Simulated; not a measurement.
Density of states of a ZrSi cell (a random packing of atoms, relaxed), per eV and atom, broadened by Gaussian smearing of width 0.1 eV and averaged over bins of 0.4 eV, from 8 eV under the Fermi level at most up to where the solved bands end.

Theory: DFT PBEsol, scalar-relativistic, plane waves, PAW.

Plane waves to 420 eV, a k mesh through Γ of 7×5×5 on the computed 14-atom cell and Gaussian smearing (0.10 eV); no spin polarisation.

```
Zr Si
1.0
     5.13003    0.14807   -1.19454
    -0.02796    7.19954    0.61102
    -1.27129    0.65833    7.01367
Zr Si
7 7
Direct
  0.99762 0.35685 0.73042
  0.00576 0.46920 0.25506
  0.81688 0.03622 0.49299
  0.33892 0.08841 0.53835
  0.50819 0.74872 0.29252
  0.76061 0.74146 0.85281
  0.64908 0.18362 0.00526
  0.22430 0.14456 0.13058
  0.45862 0.44938 0.63911
  0.37217 0.54229 0.99159
  0.98013 0.86510 0.22792
  0.55831 0.36945 0.34598
  0.24908 0.93603 0.87712
  0.14434 0.71333 0.59494
```

```tsv
E − E_F (eV)	total	Zr 4d	Si 3p	Si 3s	Zr 5s
-7.85	0.221	0.042	0.060	0.104	0.009
-7.45	0.087	0.019	0.023	0.039	0.004
-7.05	0.121	0.024	0.035	0.052	0.007
-6.65	0.237	0.048	0.066	0.105	0.011
-6.25	0.201	0.044	0.058	0.082	0.011
-5.85	0.151	0.035	0.041	0.062	0.009
-5.45	0.080	0.012	0.048	0.003	0.012
-5.05	0.299	0.057	0.183	0.014	0.034
-4.65	0.361	0.078	0.213	0.020	0.036
-4.25	0.410	0.099	0.235	0.024	0.037
-3.85	0.499	0.147	0.273	0.026	0.036
-3.45	0.578	0.196	0.307	0.026	0.031
-3.05	0.610	0.243	0.301	0.022	0.025
-2.65	0.689	0.319	0.304	0.023	0.023
-2.25	0.748	0.383	0.291	0.025	0.026
-1.85	0.649	0.371	0.211	0.021	0.024
-1.45	0.673	0.448	0.154	0.017	0.027
-1.05	0.652	0.471	0.114	0.015	0.025
-0.65	0.609	0.442	0.099	0.015	0.024
-0.25	0.562	0.408	0.090	0.014	0.022
0.15	0.539	0.392	0.081	0.016	0.019
0.55	0.558	0.409	0.076	0.019	0.018
```

The columns after the total are the largest Löwdin projections on the valence shells of the potentials, so they needn't add up, and the weight of a shell that a potential lacks goes to other orbitals. The cell has no gap on the mesh.

Cost: 2 runs of about 7.4 core-minutes in all (earlier runs that led there not counted), on Intel Xeon Processor @ 2.70GHz (shared hosts).